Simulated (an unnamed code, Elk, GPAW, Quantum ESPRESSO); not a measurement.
**Fitting the LDA energy curve of BiTe**

Symmetry: Fm-3m, No. 225, cubic system. The conventional cell has a = 6.470 Å, b = 6.470 Å, c = 6.470 Å, α = 90.00°, β = 90.00°, γ = 90.00°. Bi (site symmetry m-3m) is surrounded by 6 Te at 3.23 Å. Te (site symmetry m-3m) has 6 Bi at 3.23 Å as nearest neighbours.

The cell was scaled at fixed shape and fractions and run with Elk, all-electron APW+lo, large basis; LDA, k mesh 7 × 7 × 7 on the cell of 2 atoms, fermi-dirac occupations of 0.05 eV, no spin polarisation, no spin-orbit coupling. Energies are those that the program minimises, any entropy of the smearing included. For a metal such a mesh isn't converged to the digits shown.

```tsv
V (Å³/atom)	energy over the lowest row (meV/atom)
31.8237	0.00
32.5008	0.17
33.1779	4.97
33.8550	14.03
34.5321	?
35.2092	42.93
35.8863	62.11
```

Problem. Fit the third-order Birch-Murnaghan form, give V0, B0 and B′, and predict the energy left open.

Solution. With y = (V0/V)^(2/3), E = E0 + (9 V0 B0/16) [(y - 1)³ B′ + (y - 1)² (6 - 4y)]. Least squares through the rows shown give V0 = 32.1375 Å³/atom, E0 = -0.54 meV, B0 = 55.60 GPa (1 eV/Å³ = 160.218 GPa) and B′ = 4.20, with a largest miss of 0.02 meV. At V = 34.5321 the form with these constants gives 26.79 meV; the run gave 26.86 meV an atom. Other set-ups at this level, from all their volumes (Å³/atom, GPa): GPAW, the program's PAW data sets (release 1.2.1) made for this functional: V0 31.954, B0 56.41; the unnamed code, all-electron LAPW, scalar-relativistic: V0 32.114, B0 56.27; Quantum ESPRESSO, PseudoDojo 0.4.1 SR LDA standard: V0 32.131, B0 56.36.

The equilibrium volume lies below that of the listed cell, and the modest bulk modulus suits a lattice of large, polarisable atoms held together mainly by p-p σ bonds. Rocksalt BiTe has one valence electron per formula unit more than PbTe. That electron must enter p states of largely Bi-Te antibonding character, which makes the compound metallic and probably weakens the bonds.

The withheld energy is an interpolation, so it tests the smoothness of the curve rather than its reach. Its error exceeds the largest fitting miss, but with four constants and six points small residuals are partly built in. Only one volume lies on the compressed side of the minimum, so B′ rests mainly on the expansion branch and is less secure than V0. The other set-ups support the softness, and GPAW's slightly smaller volume may reflect its atomic data sets. Nothing here ranks rocksalt against the layered structure that BiTe adopts under ordinary conditions.

Wall-clock with 2 atoms in the input: LDA equation of state in the unnamed code, 53 s on one thread, on Arm Neoverse V1 or Arm Neoverse V2. Time covers all that its run computed. The hosts were shared, and the unnamed code was a development build. The version of Quantum ESPRESSO was 7.5.
